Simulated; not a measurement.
# TaSe2 (R3m): elastic constants with PBE

Aim: the elastic constants of TaSe2 with PBE.

All numbers are computed with an electronic-structure code; they aren't measurements. Logs are shortened: lines on timing, memory, paths and dates and some standing lists are left out, and cuts for length are marked.

**1. The crystal as given**

It takes space group R3m (No. 160, trigonal). Conventional cell: a = 3.472 Å, b = 3.472 Å, c = 20.218 Å, α = 90.00°, β = 90.00°, γ = 120.00°. Ta (site symmetry 3m) has 6 Se at 2.60 to 2.61 Å as nearest neighbours. Se (site symmetry 3m) has 3 Ta at 2.61 Å as nearest neighbours. Around Se (site symmetry 3m) lie 3 Ta at 2.60 Å.

Measurements of this composition are mostly on another form, of space group No. 194.

**2. Elastic constants, PBE**

Input file input.yaml:

```yaml
crystal:
  lattice:
    - [1.7359040624, 1.0022246777, 6.73926787]
    - [-1.7359040624, 1.0022246777, 6.73926787]
    - [0.0, -2.0044493554, 6.73926787]
  atoms:
    - { symbol: Ta, position: [0.99993793, 0.99993793, 0.99993793] }
    - { symbol: Se, position: [0.58417106, 0.58417106, 0.58417106] }
    - { symbol: Se, position: [0.74889101, 0.74889101, 0.74889101] }
hamiltonian:
  xc: pbe
  pseudopotentials: { kind: paw }
kpoints:
  mp_grid: { grid: [7, 7, 7] }
scf:
  occupations: { method: fermi_dirac, width: 0.05 }
output:
  forces: true
  stress: true
elastic:
  mode: relaxed_ion
  stencil: two_point
```

Potentials or basis: built-in PAW.

Run with:

```bash
dft run input.yaml --threads 2 --pin off --max-ram 5632MiB --backend cpu --events-out ev --progress --plain --runs-dir out
```

The log of the run:

```text
Warning: RAYON_NUM_THREADS=2 ignored (pool sized by the plan → 2); use --threads N
Engine: dft, aarch64-unknown-linux-gnu
Pseudopotentials: kind: paw
Pseudopotential: Ta, paw, valence charge 13, recommended cutoff 420 eV (normal), Ta.paw
Pseudopotential: Se, paw, valence charge 16, recommended cutoff 420 eV (normal), Se.paw
Functional definition: PBE
  parameter kappa = 0.804
  parameter beta = 0.06672455060314922
  exchange = pbe_x(kappa = kappa, mu = beta*pi^2/3)
  correlation = pbe_c(beta = beta)
Crystal: 3 atoms, lattice volume = 70.348 Å³
Basis set: ecut = 420 eV, 1373 PW (Γ), exchange–correlation on 96×96×96 points (8 copies of the dense FFT grid, shifted against one another)
Bands: 27, of which v1, the nominal top of the filled ones, is band 23 counted from 1 (22 counted from 0)
Symmetry: 6 space group operations
Space group: R3m (ITA 160), of the structure as read, at distance tolerance 4.1e-5 Å
k-points: 44 of 343 (time reversal used)
Non-local potential: Ta, projectors of the file, l = 0: 3, l = 1: 2, l = 2: 2, l = 3: 1
Non-local potential: Se, projectors of the file, l = 0: 2, l = 1: 2, l = 2: 3, l = 3: 1
PAW form: soft (Blöchl's): semilocal exchange-correlation on the pseudo side does not see the compensation charge
PAW one-centre angular grid: Ta, 590 points (default); XC on 64 Gauss nodes
PAW one-centre angular grid: Se, 590 points (default); XC on 64 Gauss nodes
Initial density: superposition of atomic densities (neutral atoms: chi_scale 0, normalization atom), corrected by the library's trained network
Initial wavefunctions: pseudopotential atomic-orbital guess
Functional: x = pbe(κ = 0.804, μ = 0.2195149727645171), c = pbe(β = 0.06672455060314922)
SCF iter   1: F=—  HF=-20872.873300 eV  |F-HF|=—  |Δ(HF+E_count)|=         —  Δρ=3.71e-3  dr2=1.30e-2  ethr=1.77e-3  ⟨swp⟩=6.0  Hψ=4882  notcnv=0
preconditioner: auto → LDOS  [metal: Δε(μ)=0.110 eV  Ē_g=8.270 eV  σ=0.050 eV  W_gap=0.49  n_scr=22 (ndim 8)  ℏωp=18.3 eV  f_vac=0.103  D(μ)=2.65/eV (n_scr^D=28)  β→1.0]
SCF iter   2: F=—  HF=-20872.878555 eV  |F-HF|=—  |Δ(HF+E_count)|=   5.26e-3  Δρ=1.13e-3  dr2=7.92e-4  ethr=2.88e-5  ⟨swp⟩=2.0  Hψ=2041  notcnv=0
SCF iter   3: F=—  HF=-20872.878640 eV  |F-HF|=—  |Δ(HF+E_count)|=   8.44e-5  Δρ=4.48e-4  dr2=4.72e-4  ethr=1.76e-6  ⟨swp⟩=2.0  Hψ=2139  notcnv=0
SCF iter   4: F=—  HF=-20872.878579 eV  |F-HF|=—  |Δ(HF+E_count)|=   6.11e-5  Δρ=1.42e-4  dr2=3.52e-5  ethr=1.05e-6  ⟨swp⟩=2.2  Hψ=1577  notcnv=0
SCF iter   5: F=—  HF=-20872.878575 eV  |F-HF|=—  |Δ(HF+E_count)|=   3.20e-6  Δρ=3.55e-5  dr2=2.27e-6  ethr=7.82e-8  ⟨swp⟩=2.5  Hψ=1775  notcnv=0
SCF iter   6: F=—  HF=-20872.878563 eV  |F-HF|=—  |Δ(HF+E_count)|=   1.26e-5  Δρ=6.28e-6  dr2=3.96e-8  ethr=5.04e-9  ⟨swp⟩=2.7  Hψ=2110  notcnv=0
SCF iter   7: F=—  HF=-20872.878563 eV  |F-HF|=—  |Δ(HF+E_count)|=   9.68e-9  Δρ=1.53e-6  dr2=1.36e-9  ethr=8.80e-11  ⟨swp⟩=2.0  Hψ=1499  notcnv=0
SCF iter   8: F=—  HF=-20872.878563 eV  |F-HF|=—  |Δ(HF+E_count)|=  9.79e-10  Δρ=5.14e-7  dr2=2.81e-10  ethr=3.02e-12  ⟨swp⟩=2.0  Hψ=2147  notcnv=0
SCF iter   9: F=—  HF=-20872.878563 eV  |F-HF|=—  |Δ(HF+E_count)|=  1.09e-10  Δρ=1.36e-7  dr2=8.05e-12  ethr=6.25e-13 (applied; sched 1.00e-12)  ⟨swp⟩=2.0  Hψ=2138  notcnv=0
SCF iter  10: F=—  HF=-20872.878563 eV  |F-HF|=—  |Δ(HF+E_count)|=    0.00e0  Δρ=3.76e-8  dr2=8.59e-13  ethr=1.79e-14 (applied; sched 1.00e-12)  ⟨swp⟩=2.2  Hψ=1713  notcnv=0
SCF iter  11: F=-20872.878563 eV  HF=-20872.878563 eV  |F-HF|=7.28e-12  |Δ(HF+E_count)|=  7.28e-12  Δρ=1.10e-8  dr2=8.32e-14  ethr=1.00e-12  ⟨swp⟩=5.0  Hψ=4485  notcnv=0
SCF 1 converged in 11 iterations: F = -20872.878563 eV  dr2 = 8.32e-14
relax step   1: F+E_penalty+E_count = -20872.87856277 eV  Δ(F+E_penalty+E_count) = +0.000e0 eV  max|allowed force component| = 1.504e-1 eV/Å  Δτ_max = 0.0000 Å  (11 SCF iters, accepted)
Initial density: handed on by an earlier stage of this run
Initial wavefunctions: pseudopotential atomic-orbital guess (no wavefunctions were taken with the density)
SCF iter   1: F=—  HF=-20890.953113 eV  |F-HF|=—  |Δ(HF+E_count)|=         —  Δρ=2.56e-1  dr2=7.89e1  ethr=3.10e-3  ⟨swp⟩=6.0  Hψ=5660  notcnv=0
preconditioner: auto → LDOS  [metal: Δε(μ)=0.008 eV  Ē_g=9.476 eV  σ=0.050 eV  W_gap=0.04  n_scr=22 (ndim 8)  ℏωp=18.3 eV  f_vac=0.103  D(μ)=4.87/eV (n_scr^D=42)  β→1.0]
SCF iter   2: F=—  HF=-20880.039993 eV  |F-HF|=—  |Δ(HF+E_count)|=    1.09e1  Δρ=1.64e-1  dr2=2.45e1  ethr=3.10e-3  ⟨swp⟩=5.5  Hψ=4422  notcnv=0
SCF iter   3: F=—  HF=-20872.853929 eV  |F-HF|=—  |Δ(HF+E_count)|=    7.19e0  Δρ=2.13e-2  dr2=5.37e-1  ethr=3.10e-3  ⟨swp⟩=4.4  Hψ=3395  notcnv=0  defer=2
SCF iter   4: F=—  HF=-20872.876524 eV  |F-HF|=—  |Δ(HF+E_count)|=   2.26e-2  Δρ=4.71e-3  dr2=3.47e-2  ethr=1.19e-3  ⟨swp⟩=2.2  Hψ=1748  notcnv=0
SCF iter   5: F=—  HF=-20872.874660 eV  |F-HF|=—  |Δ(HF+E_count)|=   1.86e-3  Δρ=1.56e-3  dr2=2.21e-3  ethr=7.71e-5  ⟨swp⟩=3.3  Hψ=2403  notcnv=0
SCF iter   6: F=—  HF=-20872.874494 eV  |F-HF|=—  |Δ(HF+E_count)|=   1.66e-4  Δρ=5.75e-4  dr2=2.07e-4  ethr=4.92e-6  ⟨swp⟩=2.0  Hψ=2150  notcnv=0
SCF iter   7: F=—  HF=-20872.874432 eV  |F-HF|=—  |Δ(HF+E_count)|=   6.22e-5  Δρ=1.85e-4  dr2=2.62e-5  ethr=4.59e-7  ⟨swp⟩=2.0  Hψ=2138  notcnv=0
SCF iter   8: F=—  HF=-20872.874426 eV  |F-HF|=—  |Δ(HF+E_count)|=   5.65e-6  Δρ=5.16e-5  dr2=1.30e-6  ethr=5.81e-8  ⟨swp⟩=2.0  Hψ=1491  notcnv=0
SCF iter   9: F=—  HF=-20872.874417 eV  |F-HF|=—  |Δ(HF+E_count)|=   9.13e-6  Δρ=1.11e-5  dr2=1.09e-7  ethr=2.89e-9  ⟨swp⟩=2.0  Hψ=1499  notcnv=0
SCF iter  10: F=—  HF=-20872.874417 eV  |F-HF|=—  |Δ(HF+E_count)|=   1.46e-8  Δρ=3.63e-6  dr2=1.18e-8  ethr=2.42e-10  ⟨swp⟩=2.0  Hψ=1691  notcnv=0
SCF iter  11: F=—  HF=-20872.874417 eV  |F-HF|=—  |Δ(HF+E_count)|=   1.94e-9  Δρ=7.84e-7  dr2=8.39e-10  ethr=2.62e-11  ⟨swp⟩=2.0  Hψ=1698  notcnv=0
[... 327 lines left out ...]
SCF iter   5: F=—  HF=-20872.879919 eV  |F-HF|=—  |Δ(HF+E_count)|=    0.00e0  Δρ=1.05e-8  dr2=9.77e-14  ethr=1.00e-12  ⟨swp⟩=5.0  Hψ=10168  notcnv=0
SCF iter   6: F=-20872.879919 eV  HF=-20872.879919 eV  |F-HF|=3.64e-12  |Δ(HF+E_count)|=  3.64e-12  Δρ=3.93e-9  dr2=5.41e-15  ethr=1.00e-12  ⟨swp⟩=4.0  Hψ=9759  notcnv=0
SCF 32 converged in 6 iterations: F = -20872.879919 eV  dr2 = 5.41e-15
relax step   4: F+E_penalty+E_count = -20872.87991908 eV  Δ(F+E_penalty+E_count) = -2.383e-9 eV  max|allowed force component| = 2.563e-6 eV/Å  Δτ_max = 0.0000 Å  (6 SCF iters, accepted)
iter 1 solved again at ethr=1.00e-12 eV; its pass at ethr=3.10e-3 eV (dr2=6.35e-12 eV) is discarded
SCF iter   1: F=—  HF=-20872.879924 eV  |F-HF|=—  |Δ(HF+E_count)|=         —  Δρ=1.77e-7  dr2=6.50e-12  ethr=1.00e-12  ⟨swp⟩=2.6  Hψ=12402  notcnv=0
SCF iter   2: F=—  HF=-20872.879919 eV  |F-HF|=—  |Δ(HF+E_count)|=   4.82e-6  Δρ=1.81e-7  dr2=1.11e-11  ethr=1.44e-14 (applied; sched 1.00e-12)  ⟨swp⟩=3.0  Hψ=6162  notcnv=0
SCF iter   3: F=—  HF=-20872.879919 eV  |F-HF|=—  |Δ(HF+E_count)|=  7.28e-12  Δρ=9.84e-8  dr2=1.69e-12  ethr=2.46e-14 (applied; sched 1.00e-12)  ⟨swp⟩=2.1  Hψ=4347  notcnv=0
SCF iter   4: F=—  HF=-20872.879919 eV  |F-HF|=—  |Δ(HF+E_count)|=    0.00e0  Δρ=6.80e-8  dr2=9.60e-13  ethr=3.76e-15 (applied; sched 1.00e-12)  ⟨swp⟩=1.0  Hψ=2700  notcnv=0
SCF iter   5: F=—  HF=-20872.879919 eV  |F-HF|=—  |Δ(HF+E_count)|=    0.00e0  Δρ=4.69e-8  dr2=4.60e-13  ethr=2.13e-15 (applied; sched 1.00e-12)  ⟨swp⟩=1.0  Hψ=2700  notcnv=0
SCF iter   6: F=—  HF=-20872.879919 eV  |F-HF|=—  |Δ(HF+E_count)|=    0.00e0  Δρ=2.87e-8  dr2=1.73e-13  ethr=1.02e-15 (applied; sched 1.00e-12)  ⟨swp⟩=1.4  Hψ=2747  notcnv=0
SCF iter   7: F=-20872.879919 eV  HF=-20872.879919 eV  |F-HF|=7.28e-12  |Δ(HF+E_count)|=    0.00e0  Δρ=7.83e-9  dr2=1.26e-14  ethr=1.00e-12  ⟨swp⟩=4.0  Hψ=8846  notcnv=0
SCF 33 converged in 7 iterations: F = -20872.879919 eV  dr2 = 1.26e-14
SCF converged after 7 iterations
Free energy (F): -20872.879923 eV
Harris-Foulkes:  -20872.879923 eV  (|F-HF|=3.64e-12)
Internal energy: -20872.857770 eV  (E = F + TS)
E sigma→0 (E₀):  -20872.868846 eV
Entropy (-TS):   -0.022153 eV (-7.384 meV/atom)
Fermi energy:    10.110341 eV
--- Per-component energies (eV) ---
  E_band       = -917.824142
  E_kinetic    = 602.696591
  E_local      = -6014.533732  (includes V_loc(G=0)·N_el)
  E_nonlocal   = -1177.424563
  E_hartree    = 2873.563803
  E_xc         = -427.182227
  E_vxc        = -400.805968  (∫ρ·V_xc dr)
  E_paw        = -12218.995426  (= ΣΔE_a)
  E_vpaw       = 325.116930  (= ΣTr[D̂ρ^β])
  E_aug_tail   = -0.001000  (compensation charges beyond the density's cutoff)
  E_ewald      = -4510.981215
  E_smearing   = -0.022153  (= −TS)
  E_closure    = 0.000000  (closes the sum)
  Σ components = -20872.879923   (vs F -20872.879923, Δ=0.00e0)
--- Forces (eV/Å), atoms counted from 1 ---
  atom   1  Ta     0.00000000     0.00000000    -0.00000610
  atom   2  Se     0.00000000    -0.00000000    -0.00000141
  atom   3  Se    -0.00000000     0.00000000     0.00000760
  max |Σ_I F_I| component: 8.83e-8 eV/Å
--- Stress (GPa, compression-positive) ---
       -0.047751       0.000000       0.000000
        0.000000      -0.047751      -0.000000
        0.000000       0.000000       0.611017
  P = ⅓ Tr σ = 0.1718 GPa (1.718 kbar)
--- Band table (eV; the first three rows and the last of 44) ---
  k-point 0: bands = ["-58.0060", "-37.0567", "-37.0567", "-37.0542", "-37.0542", "-37.0359", "-37.0359", "-37.0337", "-37.0337", "-37.0267", "-37.0238", "-24.4873", "-24.4323", "-24.4323", "-3.9672", "-2.5958", "4.2895", "8.1705", "8.1705", "9.1902", "9.1902", "9.5993", "10.5004", "13.2232", "13.2232", "13.4235", "13.4235"]
  k-point 1: bands = ["-58.0046", "-37.0567", "-37.0563", "-37.0542", "-37.0538", "-37.0360", "-37.0360", "-37.0339", "-37.0338", "-37.0265", "-37.0236", "-24.4797", "-24.4688", "-24.4407", "-3.7215", "-2.5042", "4.6319", "7.3310", "8.2943", "8.3874", "8.7702", "9.6238", "10.4364", "12.6698", "13.2103", "13.2214", "13.6973"]
  k-point 2: bands = ["-58.0015", "-37.0567", "-37.0554", "-37.0541", "-37.0529", "-37.0363", "-37.0361", "-37.0342", "-37.0339", "-37.0260", "-37.0232", "-24.5499", "-24.4627", "-24.4596", "-3.1017", "-2.2768", "5.3300", "5.9974", "6.9763", "8.0656", "8.8608", "9.1262", "9.8424", "12.6227", "13.0041", "13.8743", "14.3925"]
  k-point 43: bands = ["-58.0046", "-37.0567", "-37.0563", "-37.0542", "-37.0538", "-37.0361", "-37.0360", "-37.0338", "-37.0337", "-37.0264", "-37.0237", "-24.4797", "-24.4688", "-24.4407", "-3.5800", "-2.7250", "5.3888", "7.3118", "7.4298", "8.3602", "8.8097", "8.9732", "10.7449", "12.9989", "13.1002", "13.2734", "13.7903"]
--- Elastic constants: 3 strain directions × 2 members + reference (group order 6) ---
  dense FFT box of the reference and of every strained cell: 48×48×48
  strains applied: 11, 33, 23; error gains: componentwise 1.00 (the most a stress slope's error grows in a printed constant), spectral 1.41 (1 for all six strains in a standard setting)
  reference relaxed by the batch: 5 steps; max|allowed force component| 1.50e-1 eV/Å at the deck's positions, 7.40e-6 at the last accepted step, 7.57e-6 by the solve of record
  largest displacement 9.5e-3 Å; the constants are those of the deck's cell at these positions:
  atoms:
    - { symbol: Ta, position: [0.9999207585377871, 0.9999207585377871, 0.9999207585377871] }
    - { symbol: Se, position: [0.5837165025300305, 0.5837165025300305, 0.5837165025300305] }
    - { symbol: Se, position: [0.749362738932182, 0.749362738932182, 0.749362738932182] }
  C = ∂σ_k/∂η_j (tension-positive GPa; Voigt order 11 22 33 23 13 12):
       145.401     47.665      2.184      0.968     -0.000     -0.000
        47.665    145.401      2.184     -0.968      0.000      0.000
         2.843      2.843     18.882      0.000      0.000     -0.000
         0.968     -0.968      0.000      4.637     -0.000      0.000
         0.000      0.000      0.000      0.000      4.637      0.968
         0.000     -0.000     -0.000      0.000      0.968     48.868
  reference stress σ⁰ (GPa):      0.048      0.048     -0.611      0.000     -0.000     -0.000
  C* (energy form; C + prestress term) asymmetry max|C*_kj − C*_jk| = 5.809e-4 GPa — a small one proves nothing (zero by symmetry where the batch's group is 432, −43m or m−3m); a large one is finite-difference/SCF noise where every solve meets its electron count
  moduli (Voigt/Reuss/Hill, GPa): K = 46.12/16.45/31.29   G = 28.76/9.08/18.92   E = 47.24   ν = 0.248
  mechanically stable: yes (min eigenvalue of sym C = 4.62 GPa)
  strain η (Voigt 11):  stress-route row diagonal C_11 = 145.40 GPa, energy-path curvature d²(F+E_count+ΔE)/dδ²/Ω₀ = 145.24 GPa
         δ    σ_11 (GPa)             F (eV)   n_scf  n_hpsi   n_pw
    -2.000e-3      -0.2448      -20872.8798358       6   39495   1391   relax 4 steps, max|allowed force component| 6.60e-6 eV/Å
     2.000e-3       0.3368      -20872.8797539       5   37853   1395   relax 3 steps, max|allowed force component| 1.47e-6 eV/Å
  strain η (Voigt 33):  stress-route row diagonal C_33 = 18.88 GPa, energy-path curvature d²(F+E_count+ΔE)/dδ²/Ω₀ = 18.73 GPa
         δ    σ_33 (GPa)             F (eV)   n_scf  n_hpsi   n_pw
    -2.000e-3      -0.6495      -20872.8793705       7   18314   1389   relax 3 steps, max|allowed force component| 4.04e-6 eV/Å
     2.000e-3      -0.5740      -20872.8804419       6   17342   1392   relax 3 steps, max|allowed force component| 9.25e-7 eV/Å
  strain η (Voigt 23):  stress-route row diagonal C_44 = 4.64 GPa, energy-path curvature d²(F+E_count+ΔE)/dδ²/Ω₀ = 4.48 GPa
         δ    σ_23 (GPa)             F (eV)   n_scf  n_hpsi   n_pw
    -2.000e-3      -0.0092      -20872.8799185       6   39874   1392   relax 4 steps, max|allowed force component| 1.00e-6 eV/Å
     2.000e-3       0.0094      -20872.8799191       7   40909   1391   relax 4 steps, max|allowed force component| 2.56e-6 eV/Å
```

Run time: 6.1 min. Hardware: 2 threads of Arm Neoverse N1, shared host; peak memory 0.66 GiB.

What came out:

| Item | Value |
| --- | --- |
| Free energy | -20872.8799 eV |
| Pressure | 0.2 GPa |
| Band gap on the k mesh | none (metal or under the smearing width) |
| Voigt bulk modulus | 46 GPa |

Elastic tensor in Voigt notation (GPa, in the Cartesian axes of the cell as first typed):
```
145  48   2   1   0   0
 48 145   2  -1   0   0
  3   3  19   0   0   0
  1  -1   0   5   0   0
  0   0   0   0   5   1
  0   0   0   0   1  49
```

Caveat: elastic constants of metals need much finer meshes, so these are rough.
